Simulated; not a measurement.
Electric field gradients in ScF₃

```yaml
crystal:
  lattice:
    - [2.87273, 1.65857, 2.35612]
    - [-2.87273, 1.65857, 2.35612]
    - [0.00000, -3.31714, 2.35612]
  atoms:
    - { symbol: Sc, position: [0.00000, 0.00000, 0.00000] }
    - { symbol: F, position: [0.50000, 0.98843, 0.01157] }
    - { symbol: F, position: [0.01157, 0.50000, 0.98843] }
    - { symbol: F, position: [0.98843, 0.01157, 0.50000] }
```

Atom numbers follow the list: Sc1, F2, F3, F4.

The cell is the one relaxed in the Materials Project (mp-559092), not relaxed further here; entries there can be hypothetical.

All numbers are computed: DFT, LDA, all-electron PAW with datasets made for the crystal, scalar-relativistic; DFT, LDA, PAW with the program's default frozen-core files, scalar-relativistic.

For the crystal-made all-electron datasets (AE datasets): a Γ-centred 8×8×8 k mesh, Fermi–Dirac smearing of 0.01 eV, cutoff 380 eV (chosen by the program for this cell), no spin polarisation. PAW takes a cutoff of 420 eV at this cell (files made with PBE, cores remade for this functional). The runs share mesh, smearing and spin set-up.

Vzz is the principal value of largest size of the traceless field-gradient tensor, in 10²¹ V/m², and η = (Vxx − Vyy)/Vzz with |Vzz| ≥ |Vyy| ≥ |Vxx|.

```json
{"site": "Sc1", "site symmetry": "32", "Vzz (η), AE datasets": "-0.10 (η = 0.00)", "Vzz (η), PAW": "-0.09 (η = 0.00)"}
{"site": "F2", "site symmetry": ".2", "Vzz (η), AE datasets": "6.34 (η = 0.01)", "Vzz (η), PAW": "6.41 (η = 0.01)"}
```

The Cartesian tensor at F2 from AE datasets, in 10²¹ V/m²:

```
 1.58  2.72  3.90
 2.72 -1.57  2.25
 3.90  2.25 -0.01
```

Q: Along which direction does its largest principal axis point?

A: (0.71, 0.41, 0.58) in the Cartesian frame of the cell.

Run times: of two timed runs behind this (inputs of 4 atoms), the shorter needed 31 s of wall time and the longer 33 s, on one thread (processor not recorded). Launch command: `dft run input.yaml --threads 1 --pin off --max-ram 3072MiB --backend cpu --events-out ev --progress --plain --runs-dir out`. The program was a development build.
